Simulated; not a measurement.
Mo₃Se₄, one structure, two calculations

Cell: a structure deposited in the COD, ions relaxed with PBE at fixed cell.

Space group R-3:H (No. 148); a = 9.5450, c = 11.2100 Å, γ = 120.00°.

```
site  Wyckoff  site symmetry       x       y       z
  Mo      18f              1  0.8288  0.8484  0.3944
 Se7      18f              1  0.9615  0.6705  0.4181
Se13       6c             3.  0.0000  0.0000  0.2138
```

One atom of each set is listed; the run and its k-mesh use a cell of 14 atoms with edges of 6.66, 6.66, 6.66 Å.

First run. Computed with an electronic-structure code: DFT, PBE, plane waves and PAW, scalar-relativistic, 420 eV cutoff, Γ-centred 6×6×6 k-points, Fermi–Dirac smearing 0.05 eV.

```tsv
site	V_zz (10²¹ V/m²)	η
Mo	3.54	0.66
Se7	-8.81	0.74
Se13	-3.37	0.00
```

Second run. The same atoms and settings, except that the functional is PBEsol.

(1) Given the first result, estimate the second.

Answers

(1) 

```json
{"site": "Mo", "V_zz": "3.57", "η": "0.67", "change of V_zz": "+0.03"}
{"site": "Se7", "V_zz": "-8.54", "η": "0.74", "change of V_zz": "+0.27"}
{"site": "Se13", "V_zz": "-3.53", "η": "0.00", "change of V_zz": "-0.16"}
```

The largest change of V_zz is on Se7, from -8.81 to -8.54. In per cent, |V_zz| changes by +1 on Mo, -3 to +5 on Se (all sites that start above 2).

The run finds no gap above 0.1 eV (a metal, or nearly one), so the gradients can move by 10 % or more with the k-mesh. Without spin–orbit coupling (the program notes it for Mo) the gradients can shift by some per cent, and by up to a factor of two, as the program warns.
For the second run: The largest force is 0.3 eV/Å, so the atoms aren't at the calculated equilibrium and relaxing them would move these values.

Timing: of two timed runs behind this (inputs of 14 atoms), the shorter took 29 s of wall time and the longer 74 s, on 4 threads of Intel Xeon Platinum 8259CL (Skylake/Cascade Lake). Launch command: `dft run input.yaml --threads 4 --pin off --max-ram 8192MiB --backend cpu --events-out ev --progress --plain --runs-dir out`. The hosts were shared, so the times are rough. The program was a development build.
